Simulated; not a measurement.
**Relaxing SnPd**

The calculation used DFT PBE, scalar-relativistic, plane waves, PAW.

The start is a database structure of SnPd, space group Pnma (No. 62).

Input of the last, converged step (default PAW datasets):

```yaml
crystal:
  lattice:
    - [6.2873031515, 0.0, 0.0]
    - [0.0, 3.8683216454, 0.0]
    - [0.0, 0.0, 6.5672253061]
  atoms:
    - { symbol: Sn, position: [0.809474472, 0.75, 0.5858412623] }
    - { symbol: Sn, position: [0.190525528, 0.25, 0.4141587377] }
    - { symbol: Sn, position: [0.690525528, 0.25, 0.0858412623] }
    - { symbol: Sn, position: [0.309474472, 0.75, 0.9141587377] }
    - { symbol: Pd, position: [0.9906481346, 0.75, 0.1885586929] }
    - { symbol: Pd, position: [0.0093518654, 0.25, 0.8114413071] }
    - { symbol: Pd, position: [0.5093518654, 0.25, 0.6885586929] }
    - { symbol: Pd, position: [0.4906481346, 0.75, 0.3114413071] }
basis:
  ecutwfc: 420
kpoints:
  mp_grid: { grid: [6, 10, 6] }
hamiltonian:
  xc: pbe
scf:
  occupations: { method: gaussian, width: 0.1 }
output:
  forces: true
  stress: true
  eigenvalues: true
relax:
  adjacent_minimum: "off"
  f_tol: 0.01
  max_steps: 80
  cell: { stress_tol: 0.05 }
```

Launched as:

```bash
dft run input.yaml --threads 1 --pin off --max-ram 2560MiB --backend cpu --events-out ev --progress --plain --runs-dir out
```

It took 11 min on 1 thread of Arm Neoverse V2, with other jobs on the host, peak memory 1 GiB.

End of the output:

```
SCF converged after 6 iterations
Free energy (F): -51992.416351 eV
Harris-Foulkes:  -51992.416351 eV  (|F-HF|=2.18e-11)
Internal energy: -51992.405194 eV  (E = F + TS)
E sigma→0 (E₀):  -51992.410772 eV
Entropy (-TS):   -0.011158 eV (-1.395 meV/atom)
Fermi energy:    14.997191 eV
--- Per-component energies (eV) ---
  E_band       = -1045.544920
  E_kinetic    = 2808.007235
  E_local      = -11880.334732  (includes V_loc(G=0)·N_el)
  E_nonlocal   = 740.832354
  E_hartree    = 5636.792048
  E_xc         = -2205.207110
  E_vxc        = -1232.039296  (∫ρ·V_xc dr)
  E_paw        = -31556.748589  (= ΣΔE_a)
  E_vpaw       = -2755.595417  (= ΣTr[D̂ρ^β])
  E_aug_tail   = 0.000780  (compensation charges beyond the density's cutoff)
  E_ewald      = -15535.747181
  E_smearing   = -0.011158  (= −TS)
  E_closure    =  0.000000  (closes the sum)
  Σ components = -51992.416351   (vs F -51992.416351, Δ=0.00e0)
--- Forces (eV/Å), atoms counted from 1 ---
  atom   1  Sn     0.00102942     0.00000000     0.00097299
  atom   2  Sn    -0.00102942     0.00000000    -0.00097299
  atom   3  Sn    -0.00102942     0.00000000     0.00097299
  atom   4  Sn     0.00102942     0.00000000    -0.00097299
  atom   5  Pd     0.00059263     0.00000000    -0.00062703
  atom   6  Pd    -0.00059263     0.00000000     0.00062703
  atom   7  Pd    -0.00059263     0.00000000    -0.00062703
  atom   8  Pd     0.00059263     0.00000000     0.00062703
  max |Σ_I F_I| component: 5.42e-19 eV/Å
--- Stress (GPa, compression-positive) ---
        0.007077       0.000000       0.000000
        0.000000       0.004001       0.000000
        0.000000       0.000000      -0.014637
  P = ⅓ Tr σ = -0.0012 GPa (-0.012 kbar)
--- Relaxed structure (9 steps of the walk, 7 accepted, 1 SCFs on fresh bases) ---
  F+E_penalty+E_count = -51992.41635127 eV   max|allowed force component| = 1.029e-3 eV/Å   (the final SCF, on the basis selected at the relaxed cell)
  cell:  # Å, volume = 159.6986 Å³
    - [6.217047, 0.0, 0.0]
    - [0.0, 3.989328, 0.0]
    - [0.0, 0.0, 6.438980]
  atoms:
    - { symbol: Sn, position: [0.809150, 0.75, 0.594693] }
    - { symbol: Sn, position: [0.190850, 0.25, 0.405307] }
    - { symbol: Sn, position: [0.690850, 0.25, 0.094693] }
    - { symbol: Sn, position: [0.309150, 0.75, 0.905307] }
    - { symbol: Pd, position: [0.989518, 0.75, 0.188348] }
    - { symbol: Pd, position: [0.010482, 0.25, 0.811652] }
    - { symbol: Pd, position: [0.510482, 0.25, 0.688348] }
    - { symbol: Pd, position: [0.489518, 0.75, 0.311652] }
```

Total energies depend on the potentials used, so only differences within one code and one set of settings carry meaning.

The result has space group Pnma (No. 62). Around Sn lie 6 Pd at 2.70–2.85 Å; around Pd lie 6 Sn at 2.70–2.85 Å and 4 Pd at 3.14–3.21 Å.

Against the elements it lies at -0.52 eV/atom. Formation energies are uncorrected and refer to the elements' standard structures at the same level.

The k mesh leaves about 4 meV/atom of noise in metals.

A structure relaxed within its symmetry needn't be a true minimum.